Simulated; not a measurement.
AlFe3H under changes of volume

One of the cells (10.127 Å³/atom); the others are scaled copies at fixed shape and fractional positions:

```
Fe Al H
1.0
     3.69955    0.00000    0.00000
     0.00000    3.69955    0.00000
     0.00000    0.00000    3.69955
Fe Al H
3 1 1
Direct
  0.00000 0.00000 0.50000
  0.00000 0.50000 0.00000
  0.50000 0.00000 0.00000
  0.50000 0.50000 0.50000
  0.00000 0.00000 0.00000
```

The cell comes from a database or a generator and needn't be the stable form of this composition.

| Item | Value |
| --- | --- |
| Program | unnamed code |
| Functional | PBE |
| Potentials or basis | built-in PAW |
| Cutoff | 420 eV (not typed: the program's choice for these potentials) |
| k mesh | 7 × 7 × 7 |
| Occupations | fermi-dirac, width 0.05 eV |
| Spin | collinear spin, ferromagnetic start |
| Starting moments | [3.0, 3.0, 3.0, 0.0, 0.0] μB |

| volume (Å³/atom) | energy over the lowest point (meV/atom) | pressure (GPa) | moment (μB per cell) |
| --- | --- | --- | --- |
| 9.519 | 12.52 | 9.5 | 6.07 |
| 9.722 | 3.52 | 4.9 | 6.09 |
| 9.924 | 0.00 | 0.9 | 6.12 |
| 10.127 | 1.19 | -2.6 | 6.17 |
| 10.329 | 6.45 | -5.7 | 6.22 |
| 10.532 | 15.46 | -8.5 | 6.27 |
| 10.735 | ? | ? | ? |

**Question.** What does the run at 10.735 Å³/atom give?

**Answer.** Energy over the lowest point 27.77 meV/atom; pressure -10.9 GPa; moment 6.33 μB per cell.

Worked out: A Birch-Murnaghan fit of order 3 (a polynomial in V^(-2/3)) to the other rows has its minimum at 9.97 Å³/atom with B0 = V·E''(V) = 178 GPa and B' = 5.5. It gives 27.62 meV/atom at 10.735 Å³/atom, against the run's 27.77, and -dE/dV = -10.8 GPa, against -10.9. A parabola through the other rows of the moment, of slope 0.345 μB per Å³/atom there, extrapolates to 6.34 μB, against the run's 6.33.

Energies are extrapolated to zero smearing.

Timing: 7 timed runs behind this (PBE single point; inputs of 5 atoms) took 3.3 to 4 s of wall time each (median 3.4 s), on 2 threads of Arm Neoverse V2. Launch command: `dft run input.yaml --threads 2 --pin off --max-ram 5120MiB --backend cpu --events-out ev --progress --plain --runs-dir out`. The hosts were shared, and the program was a development build.
